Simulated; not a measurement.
Spin-resolved density of states of NaGdS₂ (R-3m)

The geometry is a measured structure from COD, held fixed and not relaxed.

Functional, mesh and filling: LDA, 7×7×7 k mesh, Fermi–Dirac smearing of 0.03 eV. LAPW is all-electron LAPW. Site moments are integrated in spheres about the atoms. DFT+U (Dudarev's form): U = 3.0 eV on Gd f.

The input and its command:

```yaml
crystal:
  lattice:
    - [2.0069, 1.1586842552, 6.626]
    - [-2.0069, 1.1586842552, 6.626]
    - [0.0, -2.3173685105, 6.626]
  atoms:
    - { symbol: Na, position: [0.0, 0.0, 0.0] }
    - { symbol: Gd, position: [0.5, 0.5, 0.5], spin: 7.0 }
    - { symbol: S, position: [0.24332, 0.24332, 0.24332] }
    - { symbol: S, position: [0.75668, 0.75668, 0.75668] }
magnetization:
  spin_polarized: true
kpoints:
  mp_grid: { grid: [7, 7, 7] }
scf:
  occupations: { method: fermi_dirac, width: 0.03 }
hamiltonian:
  xc: lda
  pseudopotentials: { kind: all_electron, lapw: { basis_error: 0.001 } }
  hubbard: { sites: [{ species: Gd, l: f, u_eff: 3 }] }
output:
  forces: true
  stress: true
  eigenvalues: true
  hubbard: { sites: [{ species: Gd, l: f }] }
  populations: true
  dos: { projected: true, de: 0.1, e_range: [-10, 8] }
```

Command: `dft run input.yaml --threads 2 --pin off --max-ram 6144MiB --backend cpu --events-out ev --progress --plain --runs-dir out`

Density of states, smoothed by a Gaussian of 0.15 eV:

```json
{"E − E_F (eV)": "-7.00", "majority (states/eV/cell)": "0.00", "minority (states/eV/cell)": "0.00"}
{"E − E_F (eV)": "-6.60", "majority (states/eV/cell)": "0.07", "minority (states/eV/cell)": "0.00"}
{"E − E_F (eV)": "-6.20", "majority (states/eV/cell)": "14.84", "minority (states/eV/cell)": "0.00"}
{"E − E_F (eV)": "-5.80", "majority (states/eV/cell)": "2.57", "minority (states/eV/cell)": "0.00"}
{"E − E_F (eV)": "-5.40", "majority (states/eV/cell)": "0.00", "minority (states/eV/cell)": "0.00"}
{"E − E_F (eV)": "-5.00", "majority (states/eV/cell)": "0.00", "minority (states/eV/cell)": "0.00"}
{"E − E_F (eV)": "-4.60", "majority (states/eV/cell)": "0.01", "minority (states/eV/cell)": "0.00"}
{"E − E_F (eV)": "-4.20", "majority (states/eV/cell)": "0.56", "minority (states/eV/cell)": "0.32"}
{"E − E_F (eV)": "-3.80", "majority (states/eV/cell)": "1.78", "minority (states/eV/cell)": "1.66"}
{"E − E_F (eV)": "-3.40", "majority (states/eV/cell)": "1.86", "minority (states/eV/cell)": "1.50"}
{"E − E_F (eV)": "-3.00", "majority (states/eV/cell)": "1.93", "minority (states/eV/cell)": "2.00"}
{"E − E_F (eV)": "-2.60", "majority (states/eV/cell)": "2.83", "minority (states/eV/cell)": "2.87"}
{"E − E_F (eV)": "-2.20", "majority (states/eV/cell)": "2.05", "minority (states/eV/cell)": "2.57"}
{"E − E_F (eV)": "-1.80", "majority (states/eV/cell)": "2.30", "minority (states/eV/cell)": "2.68"}
{"E − E_F (eV)": "-1.40", "majority (states/eV/cell)": "1.42", "minority (states/eV/cell)": "1.26"}
{"E − E_F (eV)": "-1.00", "majority (states/eV/cell)": "0.32", "minority (states/eV/cell)": "0.05"}
{"E − E_F (eV)": "-0.60", "majority (states/eV/cell)": "0.00", "minority (states/eV/cell)": "0.00"}
{"E − E_F (eV)": "-0.20", "majority (states/eV/cell)": "0.00", "minority (states/eV/cell)": "0.00"}
{"E − E_F (eV)": "0.20", "majority (states/eV/cell)": "0.00", "minority (states/eV/cell)": "0.00"}
{"E − E_F (eV)": "0.60", "majority (states/eV/cell)": "0.00", "minority (states/eV/cell)": "0.00"}
{"E − E_F (eV)": "1.00", "majority (states/eV/cell)": "0.10", "minority (states/eV/cell)": "0.00"}
{"E − E_F (eV)": "1.40", "majority (states/eV/cell)": "0.56", "minority (states/eV/cell)": "0.68"}
{"E − E_F (eV)": "1.80", "majority (states/eV/cell)": "1.16", "minority (states/eV/cell)": "13.30"}
{"E − E_F (eV)": "2.20", "majority (states/eV/cell)": "0.79", "minority (states/eV/cell)": "4.26"}
{"E − E_F (eV)": "2.60", "majority (states/eV/cell)": "0.97", "minority (states/eV/cell)": "1.32"}
{"E − E_F (eV)": "3.00", "majority (states/eV/cell)": "1.17", "minority (states/eV/cell)": "0.85"}
{"E − E_F (eV)": "3.40", "majority (states/eV/cell)": "1.34", "minority (states/eV/cell)": "1.17"}
{"E − E_F (eV)": "3.80", "majority (states/eV/cell)": "2.10", "minority (states/eV/cell)": "1.26"}
{"E − E_F (eV)": "4.20", "majority (states/eV/cell)": "1.27", "minority (states/eV/cell)": "1.52"}
```

Question: What spin moment does the cell carry?

Answer: 7.00 μB. Site moments (μB): Na1 0.00, Gd2 7.02, S3 -0.02, S4 -0.02.

Löwdin populations of d and f shells (filled inner shells left out):

```
 shell    up  down
Gd2 5d  1.02  0.90
Gd2 4f  7.00  0.07
```

Further occupied bands lie below the window, the nearest with its top at -11.4 eV.

Spin–orbit coupling is left out although heavy atoms are present. With open f shells a run can end in a state that isn't the lowest. The magnetic state is the one that this cell and start allow. It needn't be the compound's measured order, which may need a larger cell or be absent.

Time and hardware: the run behind this (4 atoms in its input) took 51 s of wall time on 2 threads of Arm Neoverse V1, with a peak memory of 0.8 GiB. The host was shared, so the time is rough. The program was a development build.
